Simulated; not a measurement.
## NbRu: do energies and stresses tell the same story?

Level of theory: DFT r2SCAN, scalar-relativistic, plane waves, PAW.

Plane waves to 500 eV, a k mesh through Γ of 14×14×14 on the computed 2-atom cell and Gaussian smearing (0.10 eV); no spin polarisation.

Relaxed cell: Pm-3m, a = 3.159 Å, b = 3.159 Å, c = 3.159 Å, α = 90.00°, β = 90.00°, γ = 90.00°, 2 atoms in the primitive cell. Whether it is the stable form of this composition wasn't checked.

Energies at zero smearing and pressures from the stress tensor, at volumes with shape and atoms relaxed:
```tsv
V (Å³/atom)	E − E(first) (meV/atom)	P (GPa)
14.812	0.00	17.48
15.285	-37.07	8.04
15.758	-48.36	-0.02
16.230	-37.64	-6.89
16.703	-8.16	-12.75
```

Question: Check P = −dE/dV between neighbouring volumes, and get the bulk modulus from the pressures alone.

Answer: With 1 eV/Å³ = 160.2 GPa:
```
middle V (Å³/atom)  −ΔE/ΔV (GPa) mean P (GPa)
            15.048        12.565        12.760
            15.521         3.824         4.013
            15.994        -3.632        -3.454
            16.467        -9.989        -9.822
```

The two differ by 0.20 GPa at most. The mean of two end pressures misses the average over a step by about ΔV² P″/12, up to 0.12 GPa here; with that taken off 0.09 GPa remains. The stress is the derivative of the free energy, not of the energy at zero smearing, and with free energies 0.00 GPa remains. Around V = 15.758 Å³/atom, the two neighbours give B = −V ΔP/ΔV = 15.758 × 14.94 / 0.945 = 248.9 GPa, against B0 = 248.3 GPa from the Birch–Murnaghan fit of the energies.

Wall-clock times with 2 atoms in the input, where recorded: r2SCAN single point (8 runs), 8.5 to 33 s each; r2SCAN cell relaxation, 50 s. They ran on one thread of Arm Neoverse V1 or Intel Xeon at 2.5 GHz (Skylake/Cascade Lake). Launch command: `dft run input.yaml --threads 1 --pin off --max-ram 2560MiB --backend cpu --events-out ev --progress --plain --runs-dir out`. The times give a sense of scale, and aren't a controlled comparison. The hosts were shared with other jobs. The program was a development build.
